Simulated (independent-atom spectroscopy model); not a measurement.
# Electron backscattering and penetration of K₂H₆PbO₆

Material: K₂H₆PbO₆, density 3.726 g/cm³ (from a DFT-relaxed cell). Monte Carlo simulation with 6000 electron tracks, free-atom Dirac elastic cross sections and the Joy-Luo stopping power; no straggling, secondaries or channelling.

Beam tilt 0° from the normal.

```
beam (keV)  backscatter coefficient  mean exit energy / beam energy  depth holding 99 % of tracks (nm)  median deposition depth (nm)  radius holding 90 % of exits (nm)
         3                     0.28                            0.69                                130                            40                                 60
        15                     0.33                            0.71                               1600                           480                                810
        25                     0.33                            0.71                               3500                          1100                               1900
```

Run: 1.3 s of CPU time on 1 thread of Intel(R) Xeon(R) Processor @ 2.60GHz (shared host), peak memory 0.87 GiB.
